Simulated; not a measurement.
Space group Pm-3m (No. 221). a = 3.977 Å, b = 3.977 Å, c = 3.977 Å, α = 90.00°, β = 90.00°, γ = 90.00°
```csv
atom,site,symmetry,x,y,z
Na,1a,m-3m,0.0000,0.0000,0.0000
Ta,1b,m-3m,0.5000,0.5000,0.5000
O,3c,4/mm.m,0.5000,0.5000,0.0000
```

Equation of state of this NaTaO3 structure (not necessarily the ground state), with shape and atoms relaxed at each volume where symmetry leaves them free. Computed with DFT PBE, scalar-relativistic, plane waves, PAW.

Plane waves to 420 eV, a k mesh through Γ of 8×8×8 on the computed 5-atom cell and Gaussian smearing (0.02 eV); no spin polarisation.

```
V (Å³/atom) E − E(largest V) (meV/atom) P (GPa) gap on mesh (eV)
     11.070                        73.88    32.79              2.64
     11.447                         9.02    22.51              2.56
     11.825                       -33.39    13.77              2.48
     12.202                       -56.82     6.33              2.40
     12.579                       -64.14     0.01              2.33
     12.957                       -57.61    -5.37              2.25
     13.334                       -39.44    -9.95              2.17
     13.837                         0.00   -14.99              2.08
```

Problem. Fit a third-order Birch–Murnaghan equation to E(V).

Solution. V0 = 12.58 Å³/atom, B0 = 194 GPa, B0' = 4.4.

Spin-orbit coupling is left out, which matters for the bands of heavy elements.

Symmetry holds off the tilts and polar distortions that many cubic perovskites undergo.

Cost: 8 runs of about 0.82 core-minutes in all, on Arm Neoverse V1 (shared hosts).